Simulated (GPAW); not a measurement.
HfS2:

```
Hf S
1.0
     3.63966    0.00000    0.00000
    -1.81983    3.15204    0.00000
     0.00000    0.00000    6.05556
Hf S
1 2
Direct
  0.00000 0.00000 0.00000
  0.33333 0.66667 0.23605
  0.66667 0.33333 0.76395
```

The cell is a database's computed one.

| Quantity | Value |
| --- | --- |
| Program | GPAW 26.7.0 |
| Task | single point |
| Functional | PBE |
| Potentials or basis | GPAW PAW data sets (gpaw-data 1.2.1) |
| Cutoff | 600 eV |
| Basis | pw |
| k mesh | 8 × 8 × 5 |
| Occupations | fermi-dirac, width 0.05 eV |
| Spin | no spin polarisation |

On this cell: pressure 2.0 GPa; largest force 0.244 eV/Å; band gap on the k mesh 1.21 eV, indirect (least direct gap 1.92 eV).

The same run follows on a disturbed copy (atoms moved at random, drawn with an rms of 0.05 Å):

```xyz
3
Lattice="3.6397 0.0000 0.0000 -1.8198 3.1520 0.0000 0.0000 0.0000 6.0556" Properties=species:S:1:pos:R:3 pbc="T T T"
Hf    0.0440   -0.0813    0.0450
S     0.0232    2.0445    1.4418
S     1.7877    1.0224    4.5768
```

Question: What changes?

Answer: The energy moves by +12.7 meV/atom; pressure 0.5 GPa; largest force 0.969 eV/Å; band gap on the k mesh 1.14 eV, indirect (least direct gap 1.93 eV).

Forces on the atoms (eV/Å):
```
Hf  -0.109  0.110 -0.956
S   -0.081  0.005  0.384
S    0.190 -0.115  0.572
```

Stress tensor (GPa, compression positive):
```
 0.61  0.10 -0.89
 0.10  0.59  0.40
-0.89  0.40  0.32
```

Caveats: spin-orbit coupling is left out, which moves the levels of the heavy elements; an odd mesh through Γ misses points on the zone boundary, where band edges often lie; this functional lacks dispersion, which binds the layers, so the pressure and a relaxed spacing across them are unreliable (some runs).

Cost: of two timed runs behind this (PBE single point; inputs of 3 atoms), the shorter needed 45 s of wall time and the longer 3 min, on one thread of Arm Neoverse V1. The hosts were shared with other jobs.
